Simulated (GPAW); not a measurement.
# TlCl in GPAW: convergence with k mesh

Input of the first run (k mesh 2 × 2 × 2); the others differ in this setting and in those tied to it:

Contents of run.py:

```python
from ase.dft.bandgap import bandgap
from ase.io import read, write
from ase.units import GPa
from gpaw import GPAW, PW

atoms = read('TlCl.xyz')

calc = GPAW(mode=PW(600),
            xc='PBE',
            kpts={'size': (2, 2, 2), 'gamma': True},
            occupations={'name': 'fermi-dirac', 'width': 0.05},
            nbands=19,
            convergence={'density': 1e-05, 'energy': 1e-05},
            maxiter=100,
            txt='gpaw.txt')
atoms.calc = calc
energy = atoms.get_potential_energy()
forces = atoms.get_forces()
stress = atoms.get_stress()
calc.write('gs.gpw')
write('result.traj', atoms)
print(f'Energy: {energy:.6f} eV')
print('Forces (eV/A):')
print(forces.round(4))
print('Stress (GPa):', (stress / GPa).round(3))
print('Fermi level:', round(calc.get_fermi_level(), 4), 'eV')
print(f'Gap: {bandgap(calc)[0]:.4f} eV, direct: {bandgap(calc, direct=True)[0]:.4f} eV')
```

Contents of TlCl.xyz:

```xyz
2
Lattice="3.8340000000 0.0000000000 0.0000000000 0.0000000000 3.8340000000 0.0000000000 0.0000000000 0.0000000000 3.8340000000" Properties=species:S:1:pos:R:3 pbc="T T T"
Tl     0.0000000000      0.0000000000      0.0000000000
Cl     1.9170000000      1.9170000000      1.9170000000
```

Potentials or basis: GPAW PAW data sets (gpaw-data 1.2.1), pw.

Command:

```console
$ OMP_NUM_THREADS=1 python run.py
```

Hardware: 1 thread of Arm Neoverse V1, on a shared host.

```tsv
k mesh	energy less the tightest run, at zero smearing (meV/atom)	pressure (GPa)	gap on the mesh (eV)	SCF cycles	CPU time (s)	peak memory (GiB)
2 × 2 × 2	194.92	4.35	1.924	9	4.5	0.14
3 × 3 × 3	1.70	1.01	3.940	9	4.5	0.14
4 × 4 × 4	3.68	1.23	2.020	9	7.8	0.15
5 × 5 × 5	-0.19	1.12	2.871	9	7.8	0.15
6 × 6 × 6	0.20	1.14	2.024	9	13	0.16
8 × 8 × 8	0.03	1.14	2.025	9	21	0.17
9 × 9 × 9	0.00	1.14	2.320	9	21	0.17
```

Against the tightest run, the energy stays within 1 meV/atom from 5 × 5 × 5 on; the pressure stays within 0.1 GPa from 4 × 4 × 4 on. Not settled before the last step: the gap on the mesh (to 0.01 eV). Meshes of other sizes hit other points, so gaps and Fermi surfaces needn't settle smoothly. The tightest run that finished is the yardstick and may itself not be fully converged.

Caveat, for the tightest run too: spin-orbit coupling is left out, which as a rule narrows the gap of such compounds by several tenths of an eV; an odd mesh through Γ misses points on the zone boundary, where band edges often lie.
